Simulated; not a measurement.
## NaHF2, settings compared

input.yaml:

```yaml
crystal:
  lattice:
    - [1.722813, 2.983997, 0.0]
    - [-1.722813, 2.983997, 0.0]
    - [0.0, -1.989328, 4.545895]
  atoms:
    - { symbol: H, position: [0.5, 0.5, 0.5] }
    - { symbol: F, position: [0.4176, 0.4176, 0.2528] }
    - { symbol: F, position: [0.5824, 0.5824, 0.7472] }
    - { symbol: Na, position: [0.0, 0.0, 0.0] }
  symmetry: { tolerance: 0.0003 }
kpoints:
  mp_grid: { grid: [6, 6, 6], shift: [0, 0, 0] }
magnetization:
  spin_polarized: false
scf:
  occupations: { method: fermi_dirac }
hamiltonian:
  pseudopotentials: { kind: paw }
  xc: pbe
basis:
  ecutwfc: 420
output:
  forces: true
  stress: true
  eigenvalues: true
```

Run with:

```bash
dft run input.yaml --threads 1 --pin off --max-ram 2560MiB --backend cpu --events-out ev --progress --plain --runs-dir out
```

Origin of the cell: a database entry, scaled a little.

The smearing width isn't typed, so it takes its default of 0.1 eV.

Output of this run (shortened):

```
SCF iter   1: F=—  HF=-3122.441720 eV  Δρ=1.64e-3  dr2=3.70e-4
SCF iter   2: F=—  HF=-3122.442600 eV  Δρ=7.85e-4  dr2=7.49e-5
SCF iter   3: F=—  HF=-3122.442921 eV  Δρ=3.35e-4  dr2=2.71e-5
SCF iter   4: F=—  HF=-3122.442938 eV  Δρ=4.09e-5  dr2=2.11e-7
SCF iter   5: F=-3122.442939 eV  HF=-3122.442939 eV  Δρ=7.08e-6  dr2=1.50e-8
SCF iter   6: F=-3122.442939 eV  HF=-3122.442939 eV  Δρ=1.75e-6  dr2=5.94e-10
SCF 1 converged in 6 iterations: F = -3122.442939 eV  dr2 = 5.94e-10
SCF converged after 6 iterations
Free energy (F): -3122.442939 eV
Harris-Foulkes:  -3122.442939 eV  (|F-HF|=4.25e-10)
Internal energy: -3122.442939 eV  (E = F + TS)
E sigma→0 (E₀):  -3122.442939 eV
Fermi energy:    2.169475 eV
--- Per-component energies (eV) ---
  E_band       = -336.283163
  E_kinetic    = 549.613830
  E_local      = -2655.787388  (includes V_loc(G=0)·N_el)
  E_nonlocal   = 263.877361
  E_hartree    = 973.251052
  E_xc         = -208.573778
  E_vxc        = -267.556027  (∫ρ·V_xc dr)
  E_paw        = -665.136813  (= ΣΔE_a)
  E_vpaw       = -172.937116  (= ΣTr[D̂ρ^β])
  E_aug_tail   = 0.003436  (compensation charges beyond the density's cutoff)
  E_ewald      = -1379.690640
  E_smearing   = -0.000000  (= −TS)
  Σ components = -3122.442939   (vs F -3122.442939, Δ=0.00e0)
--- Forces (eV/Å), atoms counted from 1 ---
  atom   1  H      0.000000     0.000000     0.000000
  atom   2  F     -0.000000    -0.000000    -0.507240
  atom   3  F     -0.000000     0.000000     0.507240
  atom   4  Na     0.000000    -0.000000     0.000000
  max |Σ_I F_I| component: 4.34e-19 eV/Å
--- Stress (GPa, compression-positive) ---
        1.971631      -0.000000      -0.000000
        0.000000       1.971631       0.000002
        0.000000       0.000002       6.415227
  P = ⅓ Tr σ = 3.4528 GPa (34.528 kbar)
```

The same input was run again with these changes:

1. `scf.algorithm` default → direct_min
2. `scf.initial_density.chi_scale` default → 0.0
3. `scf.occupations.method` fermi_dirac → tetrahedron
4. `crystal.symmetry` { tolerance: 0.0003 } → { detect: false }; `hamiltonian.dispersion` default → d3bj; `basis.ecutrho_ratio` default → 8

| run | end | SCF iterations | P (GPa) | max force component (eV/Å) | gap on mesh (eV) | moment (μB) | ΔE(σ→0) (meV/atom) |
| --- | --- | --- | --- | --- | --- | --- | --- |
| base | converged | 6 | 3.45 | 0.507 | 7.06 | – | 0 |
| 1 | converged | 4 | 3.45 | 0.507 | 7.06 | – | 0.00 |
| 2 | converged | 8 | 3.45 | 0.507 | 7.06 | – | 0.00 |
| 3 | converged | 6 | 3.45 | 0.507 | 7.06 | – | 0.00 |
| 4 | converged | 6 | 2.19 | 0.504 | 7.06 | – | – |

Energies are compared only where functional, datasets, charge and starting cell are the same.

Run 3: forces and stress under tetrahedra may miss the slope of the energy.

The base run ran for 1.9 s on 1 thread of Intel(R) Xeon(R) Platinum 8259CL CPU @ 2.50GHz (Skylake/Cascade Lake), with other jobs on the host, peak memory 0.33 GiB, from the program's own first density.
